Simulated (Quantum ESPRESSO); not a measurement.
## Sn2Ir in Quantum ESPRESSO: the effect of target pressure

Sn2Ir:

```xyz
3
Lattice="0.0000 3.1690 3.1690 3.1690 0.0000 3.1690 3.1690 3.1690 0.0000" Properties=species:S:1:pos:R:3 pbc="T T T"
Ir    0.0000    0.0000    0.0000
Sn    4.7535    4.7535    4.7535
Sn    1.5845    1.5845    1.5845
```

Alike in all runs:

| Property | Result |
| --- | --- |
| Program | Quantum ESPRESSO 7.5 |
| Task | relaxation of cell and atoms |
| Functional | PBEsol |
| Potentials or basis | GBRV 1.5 PBEsol |
| Cutoff | 1061 eV |
| Density cutoff | 8517 eV |
| k mesh | 7 × 7 × 7 |
| Occupations | fermi-dirac, width 0.05 eV |
| Spin | no spin polarisation |

Each run relaxes the cell or the atoms first.

Problem. One run gave: relaxed volume 18.95 Å³/atom. Which target pressure did it use?
A. 10 GPa
B. 0 GPa
C. 30 GPa
D. 20 GPa
E. 5 GPa

Solution. D.

```tsv
target pressure	relaxed volume (Å³/atom)
0 GPa	21.17
2 GPa	20.86
5 GPa	20.46
10 GPa	19.88
20 GPa	18.95
30 GPa	18.21
```

Run times: 6 timed runs behind this (PBEsol cell relaxation; inputs of 3 atoms) needed 2.8 to 3.9 min of wall time each (median 3.6 min), on 2 MPI ranks of Arm Neoverse V1. Launch command: `OMP_NUM_THREADS=1 mpirun -n 2 pw.x -nk 2 -in pw.in > pw.out`. The hosts were shared, so the times are rough.
